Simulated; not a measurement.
**CoTe2 (Pnnm): further runs on one cell**

Aim: for CoTe2 (Pnnm) in the cell below, make these runs: zone-centre phonons by finite displacements; elastic constants, atoms relaxed.

Program: an electronic-structure code. Level of theory: DFT PBE+U (U_eff = 3.3 eV on Co 3d), scalar-relativistic, plane waves, PAW. These are calculated values, not measurements.

## 1. The starting structure

The structure is orthorhombic, space group Pnnm (No. 58). The conventional cell has a = 5.379 Å, b = 6.516 Å, c = 4.032 Å, α = 90.00°, β = 90.00°, γ = 90.00°. Co (site symmetry 2/m) is surrounded by 6 Te at 2.67 to 2.68 Å. Te (site symmetry m) has 3 Co at 2.67 to 2.68 Å and 1 Te at 2.86 Å as nearest neighbours.

As a file:

```cif
data_structure
_symmetry_space_group_name_H-M 'P 1'
_symmetry_Int_Tables_number 1
_cell_length_a 5.3790
_cell_length_b 6.5159
_cell_length_c 4.0323
_cell_angle_alpha 90.000
_cell_angle_beta 90.000
_cell_angle_gamma 90.000
_cell_volume 141.33
loop_
_atom_site_label
_atom_site_type_symbol
_atom_site_fract_x
_atom_site_fract_y
_atom_site_fract_z
_atom_site_occupancy
Co1 Co 0.00000 0.00000 0.00000 1
Co2 Co 0.50000 0.50000 0.50000 1
Te1 Te 0.21353 0.36922 0.00000 1
Te2 Te 0.28647 0.86922 0.50000 1
Te3 Te 0.78647 0.63078 0.00000 1
Te4 Te 0.71353 0.13078 0.50000 1
```

This cell comes from an earlier session at PBE+U (U_eff = 3.3 eV on Co 3d): 23.555 Å³/atom at 0.00 GPa, on a 6×4×6 mesh.

## 2. Zone-centre phonons by finite displacements

File input.yaml:

```yaml
crystal:
  lattice:
    - [5.3790151201, 0.0, 0.0]
    - [0.0, 6.5158978823, 0.0]
    - [0.0, 0.0, 4.0323126699]
  atoms:
    - { symbol: Co, position: [0.0, 0.0, 0.0], spin: 1.55 }
    - { symbol: Co, position: [0.5, 0.5, 0.5], spin: 1.55 }
    - { symbol: Te, position: [0.2135272674, 0.3692185726, 0.0] }
    - { symbol: Te, position: [0.2864727326, 0.8692185726, 0.5] }
    - { symbol: Te, position: [0.7864727326, 0.6307814274, 0.0] }
    - { symbol: Te, position: [0.7135272674, 0.1307814274, 0.5] }
basis:
  ecutwfc: 420
  ecutrho_ratio: 4
kpoints:
  mp_grid: { grid: [6, 4, 6] }
hamiltonian:
  xc: pbe
  hubbard: { sites: [{ species: Co, l: d, u_eff: 3.3 }] }
scf:
  occupations: { method: gaussian, width: 0.05 }
  lower_state_search: "off"
output: {}
magnetization:
  spin_polarized: true
phonons:
  method: fd
  eigenvectors: true
  amplitude: 0.01
  supercell: [1, 1, 1]
checkpoint:
  read: start.run
  write: ck
  compress: false
  write_wavefunctions: false
  write_every: 100000
```

The run starts from a saved state of the same cell, the folder start.run.

Command:

```
dft run input.yaml --threads 8 --pin off --max-ram 22528MiB --backend cpu --events-out ev --progress --plain --runs-dir out
```

Log:

```text
Warning: RAYON_NUM_THREADS=8 ignored (pool sized by the plan → 8); use --threads N
Co: projections on atomic orbitals take those of the free atom [Ne] 3s2 3p6 3d7 4s2, of charge +0.00 (hamiltonian.pseudopotentials.projection_atoms); the dataset's partial waves leave at most 1.4e-6 of an orbital's norm unspanned inside its sphere
Te: projections on atomic orbitals take those of the free atom [Kr] 4d10 5s2 5p4, of charge +0.00 (hamiltonian.pseudopotentials.projection_atoms); the dataset's partial waves leave at most 7.8e-6 of an orbital's norm unspanned inside its sphere
Engine: dft, x86_64-unknown-linux-gnu
Pseudopotentials: kind: paw
Pseudopotential: Co, paw, valence charge 17, recommended cutoff 420 eV (normal), Co.paw
Pseudopotential: Te, paw, valence charge 16, recommended cutoff 420 eV (normal), Te.paw
Functional definition: PBE
  parameter kappa = 0.804
  parameter beta = 0.06672455060314922
  exchange = pbe_x(kappa = kappa, mu = beta*pi^2/3)
  correlation = pbe_c(beta = beta)
Crystal: 6 atoms, lattice volume = 141.329 Å³
Basis set: ecut = 420 eV, 2757 PW (Γ), exchange–correlation on 72×90×54 points (8 copies of the dense FFT grid, shifted against one another)
Bands: 61, of which v1, the nominal top of the filled ones, is band 49 counted from 1 (48 counted from 0)
Symmetry: 8 space group operations
k-points: 48 of 144
Non-local potential: Co, projectors of the file, l = 0: 3, l = 1: 2, l = 2: 3, l = 3: 1
Non-local potential: Te, projectors of the file, l = 0: 2, l = 1: 2, l = 2: 2, l = 3: 2
PAW form: soft (Blöchl's): semilocal exchange-correlation on the pseudo side does not see the compensation charge
PAW one-centre angular grid: Co, 590 points (default); XC on 64 Gauss nodes
PAW one-centre angular grid: Te, 590 points (default); XC on 64 Gauss nodes
Initial density: read from a saved state, or passed on in memory by an earlier SCF of this step, an earlier step, the calling program or the single point that the run made first
Starting moments: Σ|m| = 3.1 μB on 2 of 6 sites; this step starts from the density that it was given
Initial wavefunctions: pseudopotential atomic-orbital guess
Functional: x = pbe(κ = 0.804, μ = 0.2195149727645171), c = pbe(β = 0.06672455060314922)
iter 1 solved again at ethr=1.72e-7 eV; its pass at ethr=3.10e-3 eV (dr2=1.69e-4 eV) is discarded
SCF iter   1: F=—  HF=-38169.541465 eV  |F-HF|=—  |Δ(HF+E_count)|=         —  Δρ=7.78e-7 (↑7.78e-7 ↓7.42e-7)  dr2=1.77e-9  dr2_m=5.00e-11  M=2.000 μB ∫|m|=3.684 μB  β_m=0.30  ethr=1.72e-7  ⟨swp⟩=3.9  Hψ=38548  notcnv=0
eigensolver tolerance schedule: the retry pair's looser diagonalisation over-reported the residual by 95329.01 of it (diagonalisation noise at an unbounded share of the residual, at the tolerance the schedule requests for it); recorded, not acted on — ethr = c·dr2/N_el stays at c = 1.0e-1
preconditioner: auto → Kerker (q_TF=auto, 2.567 Å⁻¹)  [metal: Δε(μ)=0.049 eV  Ē_g=8.672 eV  σ=0.050 eV  W_gap=0.49  n_scr=42 (ndim 8)  ℏωp=20.2 eV  f_vac=0.008  D(μ)=1.91/eV (n_scr^D=10)]
spin=Collinear: Kerker preconditioning applied to the charge; magnetization (m = ρ↑ − ρ↓) channel mixes plain (no charge-response kernel on spin).
SCF iter   2: F=—  HF=-38169.541466 eV  |F-HF|=—  |Δ(HF+E_count)|=   4.87e-7  Δρ=3.56e-7 (↑3.56e-7 ↓3.42e-7)  dr2=3.25e-10  dr2_m=3.04e-11  M=2.000 μB ∫|m|=3.684 μB  β_m=0.27  ethr=1.02e-12  ⟨swp⟩=6.0  Hψ=33773  notcnv=0
SCF iter   3: F=-38169.541466 eV  HF=-38169.541466 eV  |F-HF|=3.64e-11  |Δ(HF+E_count)|=  5.82e-11  Δρ=2.67e-7 (↑1.93e-7 ↓2.67e-7)  dr2=1.54e-10  dr2_m=2.53e-11  M=2.000 μB ∫|m|=3.684 μB  ethr=1.00e-12  ⟨swp⟩=2.0  Hψ=16762  notcnv=0
SCF 1 converged in 3 iterations: F = -38169.541466 eV  dr2 = 1.54e-10
Symmetry: 2 space group operations
k-points: 56 of 144 (time reversal used)
Initial density: handed on by an earlier stage of this run
Initial wavefunctions: those handed on with the density
iter 1 solved again at ethr=5.34e-7 eV; its pass at ethr=3.10e-3 eV (dr2=5.23e-4 eV) is discarded
SCF iter   1: F=—  HF=-38169.541102 eV  |F-HF|=—  |Δ(HF+E_count)|=         —  Δρ=7.40e-4 (↑7.20e-4 ↓7.40e-4)  dr2=6.72e-4  dr2_m=1.90e-6  M=2.000 μB ∫|m|=3.684 μB  β_m=0.30  ethr=5.34e-7  ⟨swp⟩=2.8  Hψ=31605  notcnv=0  defer=365
preconditioner: auto → Kerker (q_TF=auto, 2.567 Å⁻¹)  [metal: Δε(μ)=0.048 eV  Ē_g=8.672 eV  σ=0.050 eV  W_gap=0.49  n_scr=42 (ndim 8)  ℏωp=20.2 eV  f_vac=0.008  D(μ)=1.91/eV (n_scr^D=10)]
spin=Collinear: Kerker preconditioning applied to the charge; magnetization (m = ρ↑ − ρ↓) channel mixes plain (no charge-response kernel on spin).
SCF iter   2: F=—  HF=-38169.541158 eV  |F-HF|=—  |Δ(HF+E_count)|=   5.55e-5  Δρ=5.35e-4 (↑5.20e-4 ↓5.35e-4)  dr2=4.04e-4  dr2_m=1.12e-6  M=2.000 μB ∫|m|=3.684 μB  β_m=0.65  ethr=5.34e-7  ⟨swp⟩=1.0  Hψ=6180  notcnv=0  defer=365
SCF iter   3: F=—  HF=-38169.541186 eV  |F-HF|=—  |Δ(HF+E_count)|=   2.85e-5  Δρ=5.70e-5 (↑5.37e-5 ↓5.70e-5)  dr2=1.14e-5  dr2_m=7.08e-8  M=2.000 μB ∫|m|=3.684 μB  β_m=0.79  ethr=4.12e-7  ⟨swp⟩=2.0  Hψ=11429  notcnv=0  defer=365
SCF iter   4: F=—  HF=-38169.541177 eV  |F-HF|=—  |Δ(HF+E_count)|=   8.97e-6  Δρ=1.09e-4 (↑1.09e-4 ↓9.91e-5)  dr2=4.70e-5  dr2_m=8.13e-8  M=2.000 μB ∫|m|=3.684 μB  β_m=0.79  ethr=1.17e-8  ⟨swp⟩=2.0  Hψ=11557  notcnv=0  defer=365
SCF iter   5: F=—  HF=-38169.541172 eV  |F-HF|=—  |Δ(HF+E_count)|=   5.11e-6  Δρ=1.54e-5 (↑1.54e-5 ↓1.42e-5)  dr2=1.57e-6  dr2_m=4.00e-9  M=2.000 μB ∫|m|=3.684 μB  β_m=0.83  ethr=1.17e-8  ⟨swp⟩=2.0  Hψ=11653  notcnv=0  defer=365
[... 7 lines left out ...]
SCF 2 converged in 12 iterations: F = -38169.541180 eV  dr2 = 1.15e-11
Symmetry: 1 space group operations
k-points: 76 of 144 (time reversal used)
[... 2 lines left out ...]
preconditioner: auto → Kerker (q_TF=auto, 2.567 Å⁻¹)  [metal: Δε(μ)=0.047 eV  Ē_g=8.672 eV  σ=0.050 eV  W_gap=0.48  n_scr=42 (ndim 8)  ℏωp=20.2 eV  f_vac=0.008  D(μ)=1.91/eV (n_scr^D=10)]
spin=Collinear: Kerker preconditioning applied to the charge; magnetization (m = ρ↑ − ρ↓) channel mixes plain (no charge-response kernel on spin).
[... 11 lines left out ...]
SCF 3 converged in 12 iterations: F = -38169.541141 eV  dr2 = 8.50e-12
[... 2 lines left out ...]
preconditioner: auto → Kerker (q_TF=auto, 2.567 Å⁻¹)  [metal: Δε(μ)=0.040 eV  Ē_g=8.672 eV  σ=0.050 eV  W_gap=0.41  n_scr=42 (ndim 8)  ℏωp=20.2 eV  f_vac=0.008  D(μ)=1.98/eV (n_scr^D=10)]
spin=Collinear: Kerker preconditioning applied to the charge; magnetization (m = ρ↑ − ρ↓) channel mixes plain (no charge-response kernel on spin).
[... 14 lines left out ...]
SCF 4 converged in 15 iterations: F = -38169.541127 eV  dr2 = 2.41e-11
[... 2 lines left out ...]
preconditioner: auto → Kerker (q_TF=auto, 2.567 Å⁻¹)  [metal: Δε(μ)=0.039 eV  Ē_g=8.673 eV  σ=0.050 eV  W_gap=0.39  n_scr=42 (ndim 8)  ℏωp=20.2 eV  f_vac=0.008  D(μ)=1.83/eV (n_scr^D=8)]
spin=Collinear: Kerker preconditioning applied to the charge; magnetization (m = ρ↑ − ρ↓) channel mixes plain (no charge-response kernel on spin).
[... 6 lines left out ...]
SCF 5 converged in 7 iterations: F = -38169.541124 eV  dr2 = 3.25e-11
[... 2 lines left out ...]
preconditioner: auto → Kerker (q_TF=auto, 2.567 Å⁻¹)  [metal: Δε(μ)=0.046 eV  Ē_g=8.673 eV  σ=0.050 eV  W_gap=0.47  n_scr=42 (ndim 8)  ℏωp=20.2 eV  f_vac=0.009  D(μ)=1.90/eV (n_scr^D=10)]
spin=Collinear: Kerker preconditioning applied to the charge; magnetization (m = ρ↑ − ρ↓) channel mixes plain (no charge-response kernel on spin).
[... 10 lines left out ...]
SCF iter  12: F=—  HF=-38169.541188 eV  |F-HF|=—  |Δ(HF+E_count)|=   1.67e-9  Δρ=9.29e-7 (↑8.99e-7 ↓9.29e-7)  dr2=4.36e-9  dr2_m=5.00e-11  M=2.000 μB ∫|m|=3.685 μB  β_m=0.99  ethr=2.84e-12  ⟨swp⟩=2.0  Hψ=15850  notcnv=0  defer=747
SCF iter  13: F=—  HF=-38169.541188 eV  |F-HF|=—  |Δ(HF+E_count)|=  3.78e-10  Δρ=7.14e-7 (↑7.09e-7 ↓7.14e-7)  dr2=2.56e-9  dr2_m=2.04e-11  M=2.000 μB ∫|m|=3.685 μB  β_m=1.00  ethr=2.84e-12  ⟨swp⟩=1.9  Hψ=9208  notcnv=0  defer=747
SCF iter  14: F=-38169.541188 eV  HF=-38169.541188 eV  |F-HF|=7.28e-12  |Δ(HF+E_count)|=  1.75e-10  Δρ=1.52e-7 (↑1.52e-7 ↓1.51e-7)  dr2=6.23e-11  dr2_m=6.97e-12  M=2.000 μB ∫|m|=3.685 μB  ethr=1.00e-12  ⟨swp⟩=3.6  Hψ=30830  notcnv=0
SCF 6 converged in 14 iterations: F = -38169.541188 eV  dr2 = 6.23e-11
iter 1 solved again at ethr=7.74e-11 eV; its pass at ethr=3.10e-3 eV (dr2=7.59e-8 eV) is discarded
SCF iter   1: F=—  HF=-38169.541190 eV  |F-HF|=—  |Δ(HF+E_count)|=         —  Δρ=4.28e-6 (↑4.28e-6 ↓4.06e-6)  dr2=4.63e-8  dr2_m=5.62e-9  M=2.000 μB ∫|m|=3.683 μB  β_m=0.30  ethr=7.74e-11  ⟨swp⟩=3.1  Hψ=38651  notcnv=0  defer=745
preconditioner: auto → Kerker (q_TF=auto, 2.567 Å⁻¹)  [metal: Δε(μ)=0.039 eV  Ē_g=8.672 eV  σ=0.050 eV  W_gap=0.39  n_scr=42 (ndim 8)  ℏωp=20.2 eV  f_vac=0.008  D(μ)=1.91/eV (n_scr^D=10)]
spin=Collinear: Kerker preconditioning applied to the charge; magnetization (m = ρ↑ − ρ↓) channel mixes plain (no charge-response kernel on spin).
SCF iter   2: F=—  HF=-38169.541190 eV  |F-HF|=—  |Δ(HF+E_count)|=   2.64e-9  Δρ=3.40e-6 (↑2.71e-6 ↓3.40e-6)  dr2=2.49e-8  dr2_m=3.41e-9  M=2.000 μB ∫|m|=3.683 μB  β_m=0.60  ethr=4.72e-11  ⟨swp⟩=1.0  Hψ=8396  notcnv=0  defer=745
SCF iter   3: F=—  HF=-38169.541190 eV  |F-HF|=—  |Δ(HF+E_count)|=   7.49e-9  Δρ=3.92e-6 (↑3.92e-6 ↓2.54e-6)  dr2=4.51e-8  dr2_m=1.31e-9  M=2.000 μB ∫|m|=3.683 μB  β_m=0.53  ethr=2.54e-11  ⟨swp⟩=2.0  Hψ=10820  notcnv=0  defer=745
SCF iter   4: F=—  HF=-38169.541190 eV  |F-HF|=—  |Δ(HF+E_count)|=   2.13e-9  Δρ=7.70e-7 (↑3.36e-7 ↓7.70e-7)  dr2=1.07e-9  dr2_m=1.54e-10  M=2.000 μB ∫|m|=3.683 μB  β_m=0.76  ethr=2.54e-11  ⟨swp⟩=2.0  Hψ=10396  notcnv=0  defer=745
SCF iter   5: F=—  HF=-38169.541190 eV  |F-HF|=—  |Δ(HF+E_count)|=  7.71e-10  Δρ=1.05e-6 (↑1.05e-6 ↓8.75e-7)  dr2=3.39e-9  dr2_m=4.01e-11  M=2.000 μB ∫|m|=3.683 μB  β_m=0.76  ethr=1.09e-12  ⟨swp⟩=2.0  Hψ=15850  notcnv=0  defer=745
SCF iter   6: F=-38169.541190 eV  HF=-38169.541190 eV  |F-HF|=2.18e-11  |Δ(HF+E_count)|=  2.69e-10  Δρ=2.05e-7 (↑1.39e-7 ↓2.05e-7)  dr2=9.19e-11  dr2_m=1.36e-11  M=2.000 μB ∫|m|=3.683 μB  ethr=1.00e-12  ⟨swp⟩=3.0  Hψ=30977  notcnv=0
SCF 7 converged in 6 iterations: F = -38169.541190 eV  dr2 = 9.19e-11
SCF converged after 3 iterations
Magnetization: 2.0000 μB (50.0000 up, 48.0000 down)
Absolute magnetization: 3.6893 μB (∫|ρ↑−ρ↓|, with the PAW one-centre terms)
Spin contamination: 0.6118 ħ² per cell (⟨S²⟩ above its minimum at these occupations)
Per-site moments (μB) at R_I (Å): [(1.4053289157240474, 1.0996845212250699), (1.405328915724047, 1.0996845212250699), (-0.1088053370415368, 1.0996845212250699), (-0.10880533704153758, 1.0996845212250699), (-0.10880533704153701, 1.09968452122507), (-0.1088053370415373, 1.09968452122507)]
Free energy (F): -38169.541466 eV
Harris-Foulkes:  -38169.541466 eV  (|F-HF|=3.64e-11)
Internal energy: -38169.539081 eV  (E = F + TS)
E sigma→0 (E₀):  -38169.540273 eV
Entropy (-TS):   -0.002385 eV (-0.397 meV/atom)
Fermi energy:    11.773519 eV
--- Per-component energies (eV) ---
  E_band       = -1591.949755
  E_kinetic    = 1625.868656
  E_local      = -12104.163265  (includes V_loc(G=0)·N_el)
  E_nonlocal   = -311.278046
  E_hartree    = 6280.058659
  E_xc         = -811.938209
  E_vxc        = -822.739121  (∫ρ·V_xc dr)
  E_hubbard    = 2.628419  (on-site DFT+U / exact-exchange correction)
  E_vhub       = -20.944244  (the Hubbard potential's part of the band-sum identity)
  E_paw        = -21693.036769  (= ΣΔE_a)
  E_vpaw       = -2518.811354  (= ΣTr[D̂ρ^β])
  E_aug_tail   = -0.000553  (compensation charges beyond the density's cutoff)
  E_ewald      = -11157.677972
  E_smearing   = -0.002385  (= −TS)
  E_closure    = -0.000000  (closes the sum)
  Σ components = -38169.541466   (vs F -38169.541466, Δ=0.00e0)
--- Forces (eV/Å), atoms counted from 1 ---
  atom   1  Co     0.00000000     0.00000000     0.00000000
  atom   2  Co     0.00000000    -0.00000000    -0.00000000
  atom   3  Te    -0.00000873    -0.00005909     0.00000000
  atom   4  Te     0.00000873    -0.00005909    -0.00000000
  atom   5  Te     0.00000873     0.00005909    -0.00000000
  atom   6  Te    -0.00000873     0.00005909     0.00000000
  max |Σ_I F_I| component: 1.26e-29 eV/Å
--- Band table (eV; the first three rows and the last of 96) ---
  k-point 0 ↑: bands = ["-83.1292", "-83.1292", "-46.4922", "-46.4922", "-46.4499", "-46.4499", "-46.4117", "-46.4117", "-25.5799", "-25.5773", "-25.5050", "-25.4999", "-25.4824", "-25.4804", "-25.4782", "-25.4752", "-25.4750", "-25.4744", "-25.4510", "-25.4479", "-25.3473", "-25.3444", "-25.3441", "-25.3434", "-25.3405", "-25.3376", "-25.3375", "-25.3355", "-1.8044", "0.0639", "1.0609", "1.6007", "5.6296", "6.6397", "7.2253", "7.7803", "7.8201", "7.9782", "8.1317", "8.7748", "8.9136", "8.9471", "9.0377", "9.0600", "9.1705", "9.2184", "9.2834", "10.2639", "11.2809", "12.9021", "13.0225", "13.1310", "13.3498", "14.5152", "14.9920", "16.0057", "16.5637", "17.1378", "17.1444", "18.3818", "18.4841"]
  k-point 1 ↑: bands = ["-83.1292", "-83.1292", "-46.4922", "-46.4922", "-46.4499", "-46.4499", "-46.4118", "-46.4118", "-25.5796", "-25.5773", "-25.5047", "-25.5003", "-25.4825", "-25.4800", "-25.4776", "-25.4762", "-25.4754", "-25.4743", "-25.4508", "-25.4481", "-25.3463", "-25.3441", "-25.3441", "-25.3428", "-25.3408", "-25.3385", "-25.3367", "-25.3349", "-1.6262", "0.0617", "1.1543", "1.6305", "5.8637", "6.6474", "7.3021", "7.3809", "7.7658", "7.8169", "8.1335", "8.6182", "8.7449", "8.8314", "8.9463", "9.0402", "9.0972", "9.3140", "9.5483", "10.5176", "10.5420", "11.8649", "12.1302", "12.8175", "13.4054", "14.2786", "15.4958", "16.1500", "16.5917", "18.0349", "18.2114", "18.5996", "18.7038"]
  k-point 2 ↑: bands = ["-83.1292", "-83.1292", "-46.4922", "-46.4922", "-46.4499", "-46.4499", "-46.4120", "-46.4120", "-25.5787", "-25.5774", "-25.5039", "-25.5013", "-25.4820", "-25.4790", "-25.4784", "-25.4764", "-25.4763", "-25.4746", "-25.4501", "-25.4486", "-25.3441", "-25.3438", "-25.3433", "-25.3419", "-25.3415", "-25.3404", "-25.3349", "-25.3338", "-1.1408", "-0.0733", "1.3808", "1.6671", "6.3291", "6.5375", "7.2004", "7.2490", "7.4326", "7.6826", "7.9736", "8.1685", "8.2506", "8.7974", "9.0128", "9.0286", "9.4075", "9.4802", "9.6493", "9.7902", "10.5550", "10.8684", "11.5017", "12.0203", "12.6653", "13.5314", "14.8096", "16.1458", "17.6569", "18.0612", "18.9572", "19.7978", "20.0593"]
  k-point 47 ↓: bands = ["-81.4592", "-81.4592", "-44.8583", "-44.8583", "-44.8172", "-44.8172", "-44.7711", "-44.7711", "-25.5896", "-25.5896", "-25.5246", "-25.5246", "-25.4949", "-25.4949", "-25.4914", "-25.4914", "-25.4899", "-25.4899", "-25.4662", "-25.4662", "-25.3803", "-25.3803", "-25.3755", "-25.3755", "-25.3726", "-25.3726", "-25.3714", "-25.3714", "-0.1415", "-0.1415", "0.8904", "0.8904", "5.9692", "5.9692", "6.2036", "6.2036", "9.5441", "9.5441", "9.5795", "9.5795", "9.7343", "9.7343", "10.1278", "10.1278", "10.1681", "10.1681", "10.2819", "10.2819", "12.6011", "12.6011", "14.1364", "14.1364", "14.4687", "14.4687", "16.3044", "16.3044", "16.8374", "16.8374", "18.1250", "18.1250", "18.3329"]
Occupation matrices written to <dir>
--- Phonons: 6 displaced members + reference (amplitude 0.01 Å, Σ member SCF iterations 66) ---
  symmetry images taken by strict's conditions (phonons.symmetry_images: auto; settled by no image being taken that strict refuses)
  ASR residual: 1.371e-4 → 0.000e0 eV/Å²; symmetrization residual: 1.439e-4 eV/Å²
  largest component of a force at the reference: 5.9e-5 eV/Å
  ASR residual per site (eV/Å²): 1.37e-4 1.37e-4 1.16e-4 1.16e-4 1.16e-4 1.16e-4
  Γ frequencies (cm⁻¹): 0.00 0.00 0.00 72.65 87.95 90.10 100.18 115.63 119.72 127.41 140.08 164.57 165.91 168.52 179.38 186.96 199.64 200.78
  density of states and harmonic sums: on the 12×10×15 q-mesh, interpolated from the force constants of a 1×1×1 supercell (no non-analytic term)
  largest difference from the sums on the solved wave vectors: F 6.47e-1 eV, S 9.05e-4 and C_V 2.58e-4 eV/K
  zero-point energy: 0.140843 eV/cell   skipped modes (ω ≤ 0): 3   left out of the sums: 9.26e-5 of the cell's modes: C_V's classical limit lies that fraction below 3 k_B per atom; for a crystal, a wire or a layer, F and S can be off by more, and a phonons.interpolated_qmesh denser along its periods is the remedy for the sampling
```

Run time: 2.2 min. Hardware: 8 threads of Intel Xeon at 2.70GHz, shared host; peak memory 1.7 GiB.

Read off: a metal on this mesh, moments in the atoms' spheres Co 1.41; Te -0.11 μB.

Frequencies at Γ (cm⁻¹; negative: imaginary): 0, 0, 0, 73, 88, 90, 100, 116, 120, 127, 140, 165, 166, 169, 179, 187, 200, 201.

[end of part 1 of 2]
